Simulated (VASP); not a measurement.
A run of VASP 6.6.1 is set up as follows.

POSCAR

```
BaC2
1.0
   -2.2035210000      2.2035210000      3.6344930000
    2.2035210000     -2.2035210000      3.6344930000
    2.2035210000      2.2035210000     -3.6344930000
Ba C
1 2
Direct
    0.0000000000      0.0000000000      0.0000000000
    0.4129920000      0.4129920000      0.0000000000
    0.5870080000      0.5870080000      0.0000000000
```

File INCAR.step1:

```
SYSTEM = BaC2
PREC = Accurate
ENCUT = 520
EDIFF = 1E-5
ISMEAR = -1
SIGMA = 0.05
LREAL = .False.
LASPH = .True.
NELM = 60
ALGO = Normal
ISIF = 2
LWAVE = .True.
LCHARG = .False.
GGA = PE
```

INCAR.step2

```
SYSTEM = BaC2
PREC = Accurate
ENCUT = 520
EDIFF = 1E-6
ISMEAR = -1
SIGMA = 0.05
LREAL = .False.
LASPH = .True.
NELM = 60
ALGO = Normal
ISIF = 2
LWAVE = .False.
LCHARG = .False.
METAGGA = TPSS
LHFCALC = .True.
AEXX = 0.1
LMIXTAU = .True.
PRECFOCK = Fast
HFRCUT = -1
ISTART = 1
```

File KPOINTS:

```
regular mesh
0
Gamma
  5 5 5
  0 0 0
```

File KPOINTS_OPT:

```
path GXYSGZS1NPY1Z,XP
12
line-mode
reciprocal
 0.0000000000  0.0000000000  0.0000000000  G
 0.0000000000  0.0000000000  0.5000000000  X

 0.0000000000  0.0000000000  0.5000000000  X
-0.1837878166  0.1837878166  0.5000000000  Y

-0.1837878166  0.1837878166  0.5000000000  Y
-0.3418939083  0.3418939083  0.3418939083  S

-0.3418939083  0.3418939083  0.3418939083  S
 0.0000000000  0.0000000000  0.0000000000  G

 0.0000000000  0.0000000000  0.0000000000  G
 0.5000000000  0.5000000000 -0.5000000000  Z

 0.5000000000  0.5000000000 -0.5000000000  Z
 0.3418939083  0.6581060917 -0.3418939083  S1

 0.3418939083  0.6581060917 -0.3418939083  S1
 0.0000000000  0.5000000000  0.0000000000  N

 0.0000000000  0.5000000000  0.0000000000  N
 0.2500000000  0.2500000000  0.2500000000  P

 0.2500000000  0.2500000000  0.2500000000  P
 0.5000000000  0.5000000000 -0.1837878166  Y1

 0.5000000000  0.5000000000 -0.1837878166  Y1
 0.5000000000  0.5000000000 -0.5000000000  Z

 0.0000000000  0.0000000000  0.5000000000  X
 0.2500000000  0.2500000000  0.2500000000  P
```

Potentials or basis: VASP PAW PBE potentials, release 64 (Ba_sv, C).

The run is started by

```bash
$ cat potpaw_PBE.64/Ba_sv/POTCAR potpaw_PBE.64/C/POTCAR > POTCAR
$ cp INCAR.step1 INCAR
$ mpirun -np 1 vasp_std > vasp.out
$ cp INCAR.step2 INCAR
$ mpirun -np 1 vasp_std > vasp.out
```

(1) What does it give for the band gap along the path?

(2) Predict the largest force.

(3) Predict the band gap on the k mesh.

Results:

(1) 2.58 eV, indirect (least direct gap 3.20 eV).

(2) 0.520 eV/Å.

(3) 2.70 eV, indirect (least direct gap 3.33 eV).

Caveat: the PAW data sets were made with another functional, which shifts forces and pressure a little; spin-orbit coupling is left out, which moves the levels of the heavy elements; the mesh misses the band edges, which the band path finds closer together.

Run time: the TPSSh band structure behind this (3 atoms in its input) took 45 min (wall time) on one MPI rank of Intel Xeon 6975P-C (Granite Rapids). The host was shared, so the time is rough.
